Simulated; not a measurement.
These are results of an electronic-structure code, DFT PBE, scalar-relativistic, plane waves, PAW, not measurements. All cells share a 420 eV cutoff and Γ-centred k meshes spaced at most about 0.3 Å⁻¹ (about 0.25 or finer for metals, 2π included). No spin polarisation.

Temperature and zero-point effects are left out.

Problem. Which of these relaxed structures of Re₂W is the lowest in energy?
A.

```cif
data_structure
_symmetry_space_group_name_H-M 'Fd-3m:1'
_symmetry_Int_Tables_number 227
_cell_length_a 7.2506
_cell_length_b 7.2506
_cell_length_c 7.2506
_cell_angle_alpha 90.000
_cell_angle_beta 90.000
_cell_angle_gamma 90.000
_cell_volume 381.18
loop_
_atom_site_label
_atom_site_type_symbol
_atom_site_symmetry_multiplicity
_atom_site_Wyckoff_symbol
_atom_site_fract_x
_atom_site_fract_y
_atom_site_fract_z
_atom_site_occupancy
Re1 Re 16 d 0.12500 0.62500 0.12500 1
W1 W 8 a 0.50000 0.00000 0.50000 1
```

B.

```cif
data_structure
_symmetry_space_group_name_H-M 'P6_3/mmc'
_symmetry_Int_Tables_number 194
_cell_length_a 5.1265
_cell_length_b 5.1265
_cell_length_c 8.3674
_cell_angle_alpha 90.000
_cell_angle_beta 90.000
_cell_angle_gamma 120.000
_cell_volume 190.44
loop_
_atom_site_label
_atom_site_type_symbol
_atom_site_symmetry_multiplicity
_atom_site_Wyckoff_symbol
_atom_site_fract_x
_atom_site_fract_y
_atom_site_fract_z
_atom_site_occupancy
Re1 Re 2 a 0.00000 0.00000 0.00000 1
Re2 Re 6 h 0.17213 0.34427 0.75000 1
W1 W 4 f 0.66667 0.33333 0.93267 1
```

Solution. B. The other, A, lies 44 meV/atom higher. Forms: B hexagonal Laves (C14) type, P6_3/mmc; A cubic Laves (C15) type, Fd-3m. Counting all near atoms (those within 1.25 times the shortest distance at each site; a plus sign parts nearer from farther groups): B has Re 6+6, W 16; A has Re 6+6, W 16. Origin: A, invented; B, reached from a Materials Project cell. Even the lowest of the cells shown lies +0.19 eV/atom against the elements.

These runs have no spin–orbit coupling, which can matter for Re and W. Cells relaxed within their symmetry can be saddle points. Some structure types and database cells were kept out of the candidates from the start, so a known form may be missing.
